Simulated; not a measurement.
# BeCl2 with a Cl vacancy: Gradients around a point defect

Defect: a Cl vacancy, cell charge +1, 26 atoms; a cell of BeCl2 (space group P3_221) built from an entry of the Crystallography Open Database (COD), with all atoms left at the host's positions.

```cif
data_structure
_symmetry_space_group_name_H-M 'P 1'
_symmetry_Int_Tables_number 1
_cell_length_a 11.5159
_cell_length_b 11.5159
_cell_length_c 8.4008
_cell_angle_alpha 90.000
_cell_angle_beta 90.000
_cell_angle_gamma 120.000
_cell_volume 964.83
loop_
_atom_site_label
_atom_site_type_symbol
_atom_site_fract_x
_atom_site_fract_y
_atom_site_fract_z
_atom_site_occupancy
Be1 Be 0.00000 0.41154 0.83333 1
Be2 Be 0.58846 0.58846 0.50000 1
Be3 Be 0.41154 0.00000 0.16667 1
Be4 Be 0.29483 0.55738 0.64134 1
Be5 Be 0.44262 0.73745 0.30801 1
Be6 Be 0.26255 0.70517 0.97467 1
Be7 Be 0.55738 0.29483 0.35866 1
Be8 Be 0.70517 0.26255 0.02533 1
Be9 Be 0.73745 0.44262 0.69199 1
Cl10 Cl 0.38173 0.14264 0.26902 1
Cl11 Cl 0.85736 0.23909 0.93569 1
Cl12 Cl 0.76091 0.61827 0.60235 1
Cl13 Cl 0.46271 0.92036 0.35199 1
Cl14 Cl 0.07964 0.54235 0.01865 1
Cl15 Cl 0.27657 0.57627 0.40366 1
Cl16 Cl 0.42373 0.70030 0.07033 1
Cl17 Cl 0.29970 0.72343 0.73699 1
Cl18 Cl 0.72343 0.29970 0.26301 1
Cl19 Cl 0.70030 0.42373 0.92967 1
Cl20 Cl 0.57627 0.27657 0.59634 1
Cl21 Cl 0.53729 0.45765 0.31468 1
Cl22 Cl 0.54235 0.07964 0.98135 1
Cl23 Cl 0.92036 0.46271 0.64801 1
Cl24 Cl 0.14264 0.38173 0.73098 1
Cl25 Cl 0.61827 0.76091 0.39765 1
Cl26 Cl 0.23909 0.85736 0.06431 1
```

Atom numbers follow the list; atoms alike are taken as one site, whose name carries the number of the first.

The vacancy sits at fractional position (0.4577, 0.5373, 0.6853).

All values are calculated (DFT, PBE, plane waves and PAW, scalar-relativistic, 420 eV cutoff, Γ-centred 2×2×2 k-points, Fermi–Dirac smearing 0.01 eV, cell charge +1), not measured.

Conventions: |V_zz| ≥ |V_yy| ≥ |V_xx|, η = (V_xx − V_yy)/V_zz, C_Q = eQV_zz/h.

Moments used: Q(9Be) = 52.88 mb; Q(35Cl) = -81.12 mb.

**Question.** List the sites by distance from the defect with their parameters.

**Answer.** The run is not spin-polarised.

```tsv
site	atoms alike	distance (Å)	V_zz (10²¹ V/m²)	η	C_Q (MHz)
Be4	1	2.03	0.89	0.12	1.14
Be2	1	2.04	0.88	0.12	1.13
Cl24	1	3.17	15.12	0.67	-29.7
Cl12	1	3.21	-12.21	0.93	23.9
Cl15	1	3.33	-12.82	0.88	25.2
Cl25	1	3.34	-12.70	0.83	24.9
Cl11	1	6.35	-11.93	0.98	23.4
Be3	1	6.92	0.11	0.13	0.141
```

The nearest sites are listed, then the nearest (where missing) and the farthest of each element: 8 of 26 sites, with |V_zz| up to 13.02 on the others.

In the pure host the sites of Be and Cl aren't cubic and carry a gradient already, which isn't given here, so their values aren't the defect's effect alone.

The defect repeats with the cell of 26 atoms, so it feels its images. Be3 lies about as near to a second image as to the first, so V_zz and η there (zeros too) aren't those beside a lone defect. A uniform background compensates the cell's charge. The neighbours have not yet relaxed around the defect (largest force 2.6 eV/Å), and relaxing can change the values around it severalfold. Where η is near 1 the sign of V_zz means little.

The run behind this (26 atoms in its input) needed 53 s of wall time on one thread of AMD EPYC 7R13 (Zen 3). Command: `dft run input.yaml --threads 1 --pin off --max-ram 3072MiB --backend cpu --events-out ev --progress --plain --runs-dir out`. The machine was shared, so the time is rough. The program was a development build.
